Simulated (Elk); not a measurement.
# GaP (F-43m) in Elk: further runs

One crystal, GaP, is run at these levels: LDA; tasks: equation of state.

Everything below comes from runs of Elk 11.2.3 (patched build). Logs are shortened: lines on timing, memory, paths and dates and some standing lists are left out, and cuts for length are marked.

**Experimental background.**

“Phosphorous dimerization in GaP at high pressure”, 2017, arxiv:1709.06667 reports, for a bulk crystal of GaP: bulk modulus 87.5 ± 0.6 GPa.

How close the calculation comes is told below.

## (1) Starting point

It takes space group F-43m (No. 216, cubic). The conventional cell has a = 5.451 Å, b = 5.451 Å, c = 5.451 Å, α = 90.00°, β = 90.00°, γ = 90.00°. Ga (site symmetry -43m) is surrounded by 4 P at 2.36 Å. P (site symmetry -43m) has 4 Ga at 2.36 Å as nearest neighbours.

## (2) Equation of state, LDA, 19.03 Å³/atom (volume scaled by 0.94)

The input, elk.in:

```
tasks
  0

xctype
  3

rgkmax
  10.0

gmaxvr
  20.0

lmaxapw
  10

lmaxo
  8

nrmtscf
  1.5

nxlo
  2

lorbcnd
  .true.

nempty
  8

epspot
  1e-06

epsengy
  1e-05

maxscl
  120

stype
  3

swidth
  0.001837466

tforce
  .true.

sppath
  './'

avec
  0.00000000000 5.04484506853 5.04484506853
  5.04484506853 0.00000000000 5.04484506853
  5.04484506853 5.04484506853 0.00000000000

atoms
  2
  'Ga.in'
  1
  0.0000000000 0.0000000000 0.0000000000   0.000 0.000 0.000
  'P.in'
  1
  0.7500000000 0.7500000000 0.7500000000   0.000 0.000 0.000

ngridk
  8 8 8
```

The input, Ga.in:

```
 'Ga'                                       : spsymb
 'gallium'                                  : spname
  -31.0000                                  : spzn
   127097.2539                              : spmass
  0.359211E-06    2.1700    55.5610    500    : rminsp, rmt, rmaxsp, nrmt
  11                                        : nstsp
   1   0   1   2.00000  T                   : nsp, lsp, ksp, occsp, spcore
   2   0   1   2.00000  T
   2   1   1   2.00000  T
   2   1   2   4.00000  T
   3   0   1   2.00000  T
   3   1   1   2.00000  T
   3   1   2   4.00000  T
   3   2   2   4.00000  F
   3   2   3   6.00000  F
   4   0   1   2.00000  F
   4   1   1   1.00000  F
   1                                        : apword
    0.1500   0  F                           : apwe0, apwdm, apwve
   0                                        : nlx
   4                                        : nlorb
   0   2                                    : lorbl, lorbord
    0.1500   0  F                           : lorbe0, lorbdm, lorbve
    0.1500   1  F
   1   2                                    : lorbl, lorbord
    0.1500   0  F                           : lorbe0, lorbdm, lorbve
    0.1500   1  F
   2   2                                    : lorbl, lorbord
    0.1500   0  F                           : lorbe0, lorbdm, lorbve
    0.1500   1  F
   2   2                                    : lorbl, lorbord
    0.1500   0  F                           : lorbe0, lorbdm, lorbve
   -0.7036   0  T
```

The input, P.in:

```
 'P'                                        : spsymb
 'phosphorus'                               : spname
  -15.0000                                  : spzn
   56461.71230                              : spmass
  0.516398E-06    1.9900    39.7177    400    : rminsp, rmt, rmaxsp, nrmt
   7                                        : nstsp
   1   0   1   2.00000  T                   : nsp, lsp, ksp, occsp, spcore
   2   0   1   2.00000  T
   2   1   1   2.00000  T
   2   1   2   4.00000  T
   3   0   1   2.00000  F
   3   1   1   1.00000  F
   3   1   2   2.00000  F
   1                                        : apword
    0.1500   0  F                           : apwe0, apwdm, apwve
   0                                        : nlx
  4    : nlorb
   0   2                                    : lorbl, lorbord
    0.1500   0  F                           : lorbe0, lorbdm, lorbve
    0.1500   1  F
   1   2                                    : lorbl, lorbord
    0.1500   0  F                           : lorbe0, lorbdm, lorbve
    0.1500   1  F
   0   2                                    : lorbl, lorbord
    0.1500   0  F                           : lorbe0, lorbdm, lorbve
   -0.5151   0  T
   2   2
    0.3000   0  F
    0.3000   1  F
```

Potentials or basis: APW+lo converged.

Run with:

```
> OMP_NUM_THREADS=2 elk
```

INFO.OUT:

```text
┌─────────────────────────┐
│ Elk code version 11.2.3 │
└─────────────────────────┘

All units are atomic (Hartree, Bohr, etc.)

┌─────────────────────────────────────────────────┐
│ Ground-state run starting from atomic densities │
└─────────────────────────────────────────────────┘

Lattice vectors :
   0.000000000       5.044845069       5.044845069
   5.044845069       0.000000000       5.044845069
   5.044845069       5.044845069       0.000000000

Reciprocal lattice vectors :
 -0.6227332279      0.6227332279      0.6227332279
  0.6227332279     -0.6227332279      0.6227332279
  0.6227332279      0.6227332279     -0.6227332279

Unit cell volume      :    256.7872731
Brillouin zone volume :   0.9659754959

Muffin-tin inner radius fraction :   0.1000000000E-01

Nuclei treated as point charges

Species : 1 (Ga)
 parameters loaded from : Ga.in
 name : gallium
 nuclear charge    :   -31.00000000
 electronic charge :    31.00000000
 atomic mass :    127097.2539
 muffin-tin radius :    2.170000000
 number of radial points in muffin-tin :    749
 inner part over the whole radius :   0.9794191464E-02
 number on inner part of muffin-tin    :    533
 approximate nuclear radius :   0.7562051033E-04
 number of mesh points to nuclear radius :    270
 atomic positions (lattice), magnetic fields (Cartesian) :
  1 :   0.00000000  0.00000000  0.00000000    0.00000000  0.00000000  0.00000000

Species : 2 (P)
 parameters loaded from : P.in
 name : phosphorus
 nuclear charge    :   -15.00000000
 electronic charge :    15.00000000
 atomic mass :    56461.71230
 muffin-tin radius :    1.990000000
 number of radial points in muffin-tin :    597
 inner part over the whole radius :   0.9813729678E-02
 number on inner part of muffin-tin    :    420
 approximate nuclear radius :   0.6081821256E-04
 number of mesh points to nuclear radius :    199
 atomic positions (lattice), magnetic fields (Cartesian) :
  1 :   0.75000000  0.75000000  0.75000000    0.00000000  0.00000000  0.00000000

Total number of atoms per unit cell :    2
Total muffin-tin volume :    75.81254530
 ratio of muffin-tin to unit cell volume :   0.2952348238

Spin treatment :
 spin-unpolarised

Number of Bravais lattice symmetries :   48
Number of crystal symmetries         :   24
Crystal has no inversion symmetry
Complex Hermitian eigensolver will be used

k-point grid :      8     8     8
k-point offset :    0.000000000       0.000000000       0.000000000
k-point set is reduced with full crystal symmetry group
Total number of k-points :       43

Muffin-tin radius times maximum |G+k| :    10.00000000
 using average radius
Maximum |G+k| for APW functions       :    4.807692308
Maximum (1/2)|G+k|²                   :    11.55695266
Maximum |G| for potential and density :    20.00000000
Constant for pseudocharge density :   11
 order of it for each species :   18  18
 order of it for pair densities of each species (exact exchange by exxq0 0: 20) :   18  17
Radial integration step length :    1

G-vector grid sizes :     48    48    48
Number of G-vectors :    34621

Maximum angular momentum used for
 APW functions            :   10
 outer part of muffin-tin :    8
 inner part of muffin-tin :    2

Total nuclear charge    :   -46.00000000
Total core charge       :    28.00000000
Total valence charge    :    18.00000000
Total excess charge     :    0.000000000
Total electronic charge :    46.00000000

Effective Wigner radius, rₛ :    1.100463607

Number of empty states         :     16
Total number of valence states :     26
Total number of core states    :     28

Conduction state local-orbitals added automatically
Third-order local-orbitals added for an l without core states : F
Total number of local-orbitals :    218

Exchange-correlation functional :      3     0     0
 Perdew-Wang/Ceperley-Alder, Phys. Rev. B 45, 13244 (1992)
 gradient requirement :    0
 local density approximation (LDA)

Smearing type :    3
[... 16 lines left out ...]

Energies :
 Fermi                       :     0.13977584250035
 sum of occupied eigenvalues :     -1305.4028499126
 electron kinetic            :      2319.7856582541
 core electron kinetic       :      2176.8282618222
 Coulomb                     :     -4507.5439371761
 Coulomb potential           :     -3498.0053835781
 nuclear-nuclear             :     -306.42402234499
 electron-nuclear            :     -4910.0907474314
 Madelung                    :     -2758.5412453871
 xc potential                :     -127.18312458864
 exchange                    :     -91.002430935295
 correlation                 :     -3.9357393687618
 electron entropic           :    -0.51606715598931E-11
 total energy                :     -2282.6964492261

Density of states at Fermi energy :   0.7573341393E-07
 (states/Hartree/unit cell)

Estimated indirect band gap :   0.7288968244E-01
 from k-point 1 to k-point 22
Estimated direct band gap   :   0.8990494677E-01
 at k-point 1

Charges :
 core                        :    28.00000000
 valence                     :    18.00000000
 interstitial                :    3.774734254
 muffin-tins (core leakage)
  species : 1 (Ga)
   atom 1                    :    29.23505215     (  0.2735986291E-02)
  species : 2 (P)
   atom 1                    :    12.99021359     (  0.1107703008E-02)
 total in muffin-tins        :    42.22526575
 total calculated charge     :    45.99621798
 total charge                :    46.00000000
 error                       :   0.3782019616E-02

┌─────────────────┐
│ Loop number : 2 │
└─────────────────┘

Energies :
 Fermi                       :     0.14082376982163
 sum of occupied eigenvalues :     -1305.3865557628
 electron kinetic            :      2319.7160718020
 core electron kinetic       :      2176.7607409937
 Coulomb                     :     -4507.5789294841
 Coulomb potential           :     -3497.9878407067
 nuclear-nuclear             :     -306.42402234499
 electron-nuclear            :     -4910.1785919809
 Madelung                    :     -2758.5850091307
 xc potential                :     -127.11478685804
 exchange                    :     -91.004468669131
 correlation                 :     -3.9357655798039
 electron entropic           :    -0.54331592987604E-11
 total energy                :     -2282.8030919311

Density of states at Fermi energy :   0.7975837318E-07
 (states/Hartree/unit cell)

Estimated indirect band gap :   0.7251785547E-01
 from k-point 1 to k-point 22
Estimated direct band gap   :   0.8969487524E-01
 at k-point 1

Charges :
 core                        :    28.00000000
 valence                     :    18.00000000
 interstitial                :    3.775928098
 muffin-tins (core leakage)
  species : 1 (Ga)
   atom 1                    :    29.23752460     (  0.2732954936E-02)
  species : 2 (P)
   atom 1                    :    12.98654731     (  0.1108130094E-02)
 total in muffin-tins        :    42.22407190
 total calculated charge     :    45.99622042
 total charge                :    46.00000000
 error                       :   0.3779580099E-02

RMS change in Kohn-Sham potential (target) :   0.9482383122E-01 (  0.1000000000E-05)
Absolute change in total energy (target)   :   0.1066427050     (  0.1000000000E-04)

[... 13 loops left out; their totals and residuals stand in TOTENERGY.OUT and RMSDVS.OUT ...]

┌──────────────────┐
│ Loop number : 16 │
└──────────────────┘

Energies :
 Fermi                       :     0.23346153696685
 sum of occupied eigenvalues :     -1302.1243150188
 electron kinetic            :      2321.0412879736
 core electron kinetic       :      2177.0422773088
 Coulomb                     :     -4508.4309298447
 Coulomb potential           :     -3497.4357114052
 nuclear-nuclear             :     -306.42402234499
 electron-nuclear            :     -4912.4977381650
 Madelung                    :     -2759.7130741421
 xc potential                :     -125.72989158723
 exchange                    :     -91.048823589810
 correlation                 :     -3.9356397056507
 electron entropic           :    -0.11317305814765E-08
 total energy                :     -2282.3741051677

Density of states at Fermi energy :   0.2240012336E-04
 (states/Hartree/unit cell)

Estimated indirect band gap :   0.5035360496E-01
 from k-point 1 to k-point 27
Estimated direct band gap   :   0.7801381774E-01
 at k-point 1

Charges :
 core                        :    28.00000000
 valence                     :    18.00000000
 interstitial                :    3.859680422
 muffin-tins (core leakage)
  species : 1 (Ga)
   atom 1                    :    29.33590333     (  0.2599684276E-02)
  species : 2 (P)
   atom 1                    :    12.80441625     (  0.1099133679E-02)
 total in muffin-tins        :    42.14031958
 total calculated charge     :    45.99635094
 total charge                :    46.00000000
 error                       :   0.3649057921E-02

RMS change in Kohn-Sham potential (target) :   0.5590884543E-08 (  0.1000000000E-05)
Absolute change in total energy (target)   :   0.1144994712E-05 (  0.1000000000E-04)

Convergence targets achieved

┌──────────────────┐
│ Loop number : 17 │
└──────────────────┘

Energies :
 Fermi                       :     0.23346153165349
 sum of occupied eigenvalues :     -1302.1243153380
 electron kinetic            :      2321.0412876380
 core electron kinetic       :      2177.0422770642
 Coulomb                     :     -4508.4309297974
 Coulomb potential           :     -3497.4357113330
 nuclear-nuclear             :     -306.42402234499
 electron-nuclear            :     -4912.4977381527
 Madelung                    :     -2759.7130741309
 xc potential                :     -125.72989164298
 exchange                    :     -91.048823590642
 correlation                 :     -3.9356397057539
 electron entropic           :    -0.11317303855341E-08
 total energy                :     -2282.3741054570

Density of states at Fermi energy :   0.2240011921E-04
 (states/Hartree/unit cell)

Estimated indirect band gap :   0.5035360565E-01
 from k-point 1 to k-point 27
Estimated direct band gap   :   0.7801381778E-01
 at k-point 1

Charges :
 core                        :    28.00000000
 valence                     :    18.00000000
 interstitial                :    3.859680420
 muffin-tins (core leakage)
  species : 1 (Ga)
   atom 1                    :    29.33590333     (  0.2599684268E-02)
  species : 2 (P)
   atom 1                    :    12.80441625     (  0.1099133674E-02)
 total in muffin-tins        :    42.14031958
 total calculated charge     :    45.99635094
 total charge                :    46.00000000
 error                       :   0.3649057908E-02

┌──────────────────────────────┐
│ Self-consistent loop stopped │
└──────────────────────────────┘

Warning : core states of species 1 leak from the muffin-tin :   0.2599684268E-02

Warning : core states of species 2 leak from the muffin-tin :   0.1099133674E-02

Wrote STATE.OUT

Forces :
 species :    1 (Ga)
  atom :    1
   Hellmann-Feynman          :     0.00000000    0.00000000    0.00000000
   IBS                       :    -0.00000000   -0.00000000   -0.00000000
   total force               :     0.00000000   -0.00000000   -0.00000000
   total magnitude           :     0.00000000
 species :    2 (P)
  atom :    1
   Hellmann-Feynman          :    -0.00000000   -0.00000000    0.00000000
   IBS                       :     0.00000000    0.00000000   -0.00000000
   total force               :    -0.00000000    0.00000000    0.00000000
   total magnitude           :     0.00000000
```

It took 2.3 min on 2 threads of Arm Neoverse V2, shared host; peak memory 0.21 GiB.

What came out:

```
Free energy            : -62106.5633 eV
Band gap on the k mesh : 1.37 eV, indirect (least direct gap 2.12 eV)
```

Caveat: some core charge leaks from the spheres.

## (3) Equation of state, LDA, 19.43 Å³/atom (volume scaled by 0.96)

elk.in, as its differences from that of step 2:

```diff
@@ -52,5 +52,5 @@
 avec
-  0.00000000000 5.04484506853 5.04484506853
-  5.04484506853 0.00000000000 5.04484506853
-  5.04484506853 5.04484506853 0.00000000000
+  0.00000000000 5.08037331693 5.08037331693
+  5.08037331693 0.00000000000 5.08037331693
+  5.08037331693 5.08037331693 0.00000000000
```

Ga.in is that of step 2.

P.in is that of step 2.

Potentials or basis: APW+lo converged.

Run with:

```
> OMP_NUM_THREADS=2 elk
```

Wall time 2.3 min (2 threads of Arm Neoverse V2, shared host); peak memory 0.21 GiB.

Results (log left out):

- Free energy: -62106.5725 eV
- Band gap on the k mesh: 1.42 eV, indirect (least direct gap 1.95 eV)

Caveat: some core charge leaks from the spheres.

## (4) Equation of state, LDA, 19.84 Å³/atom (volume scaled by 0.98)

elk.in, as its differences from that of step 3:

```diff
@@ -52,5 +52,5 @@
 avec
-  0.00000000000 5.08037331693 5.08037331693
-  5.08037331693 0.00000000000 5.08037331693
-  5.08037331693 5.08037331693 0.00000000000
+  0.00000000000 5.11541148150 5.11541148150
+  5.11541148150 0.00000000000 5.11541148150
+  5.11541148150 5.11541148150 0.00000000000
```

Ga.in is that of step 3.

P.in is that of step 3.

Run with:

```
> OMP_NUM_THREADS=2 elk
```

Run time: 2.4 min. Hardware: 2 threads of Arm Neoverse V2, shared host; peak memory 0.21 GiB.

Results (log left out):

```
Free energy            : -62106.5717 eV
Band gap on the k mesh : 1.46 eV, indirect (least direct gap 1.77 eV)
```

Caveat: some core charge leaks from the spheres.

## (5) Equation of state, LDA, 20.24 Å³/atom

elk.in, as its differences from that of step 4:

```diff
@@ -52,5 +52,5 @@
 avec
-  0.00000000000 5.11541148150 5.11541148150
-  5.11541148150 0.00000000000 5.11541148150
-  5.11541148150 5.11541148150 0.00000000000
+  0.00000000000 5.14997612114 5.14997612114
+  5.14997612114 0.00000000000 5.14997612114
+  5.14997612114 5.14997612114 0.00000000000
```

Ga.in is that of step 4.

P.in is that of step 4.

Run with:

```
> OMP_NUM_THREADS=2 elk
```

Wall time 2.4 min (2 threads of Arm Neoverse V2, shared host); peak memory 0.21 GiB.

Results (log left out):

* Free energy: -62106.5622 eV
* Band gap on the k mesh: 1.49 eV, indirect (least direct gap 1.61 eV)

Caveat: some core charge leaks from the spheres.

## (6) Equation of state, LDA, 20.65 Å³/atom (volume scaled by 1.02)

elk.in, as its differences from that of step 5:

```diff
@@ -52,5 +52,5 @@
 avec
-  0.00000000000 5.14997612114 5.14997612114
-  5.14997612114 0.00000000000 5.14997612114
-  5.14997612114 5.14997612114 0.00000000000
+  0.00000000000 5.18408291717 5.18408291717
+  5.18408291717 0.00000000000 5.18408291717
+  5.18408291717 5.18408291717 0.00000000000
```

Ga.in is that of step 5.

P.in is that of step 5.

Potentials or basis: APW+lo converged.

Run with:

```
> OMP_NUM_THREADS=2 elk
```

It took 2.6 min on 2 threads of Arm Neoverse V2, shared host; peak memory 0.22 GiB.

Results (log left out):

| Property | Result |
| --- | --- |
| Free energy | -62106.5448 eV |
| Band gap on the k mesh | 1.44 eV, indirect (least direct gap 1.44 eV) |

Caveat: some core charge leaks from the spheres.

## (7) Equation of state, LDA, 21.05 Å³/atom (volume scaled by 1.04)

elk.in, as its differences from that of step 6:

```diff
@@ -52,5 +52,5 @@
 avec
-  0.00000000000 5.18408291717 5.18408291717
-  5.18408291717 0.00000000000 5.18408291717
-  5.18408291717 5.18408291717 0.00000000000
+  0.00000000000 5.21774673665 5.21774673665
+  5.21774673665 0.00000000000 5.21774673665
+  5.21774673665 5.21774673665 0.00000000000
```

Ga.in is that of step 6.

P.in is that of step 6.

Run with:

```
> OMP_NUM_THREADS=2 elk
```

Wall time 2.7 min (2 threads of Arm Neoverse V2, shared host); peak memory 0.22 GiB.

Results (log left out):

```
Free energy            : -62106.5204 eV
Band gap on the k mesh : 1.29 eV, direct
```

Caveat: some core charge leaks from the spheres.

## (8) Equation of state, LDA, 21.45 Å³/atom (volume scaled by 1.06)

elk.in, as its differences from that of step 7:

```diff
@@ -52,5 +52,5 @@
 avec
-  0.00000000000 5.21774673665 5.21774673665
-  5.21774673665 0.00000000000 5.21774673665
-  5.21774673665 5.21774673665 0.00000000000
+  0.00000000000 5.25098168827 5.25098168827
+  5.25098168827 0.00000000000 5.25098168827
+  5.25098168827 5.25098168827 0.00000000000
```

Ga.in is that of step 7.

P.in is that of step 7.

Run with:

```
> OMP_NUM_THREADS=2 elk
```

Run time: 2.5 min. Hardware: 2 threads of Arm Neoverse V2, shared host; peak memory 0.22 GiB.

The run converged. Its results:

```
Free energy            : -62106.4897 eV
Band gap on the k mesh : 1.13 eV, direct
```

Caveat: some core charge leaks from the spheres.

## (9) Equation of state, LDA

Potentials or basis: APW+lo converged.

This step only gathers the single runs of the series.

What came out:

| Property | Result |
| --- | --- |
| Equilibrium volume | 19.60 Å³/atom |
| Bulk modulus | 90 GPa |
| Pressure derivative of the bulk modulus | 4.5 |

Energy against volume, from the lowest point:
| volume (Å³/atom) | energy (meV/atom) |
| --- | --- |
| 19.026 | 4.56 |
| 19.431 | 0.00 |
| 19.836 | 0.37 |
| 20.240 | 5.14 |
| 20.645 | 13.83 |
| 21.050 | 26.04 |
| 21.455 | 41.37 |

LDA usually gives volumes a few per cent too small.

## (10) Comparison with measurements

Step 9. Measured bulk modulus of GaP: 87.5 GPa (“Phosphorous dimerization in GaP at high pressure”, 2017, arxiv:1709.06667). This calculation gives 90 GPa (+2.9 %). The fit is for a static lattice scaled at fixed shape and fixed fractional positions.
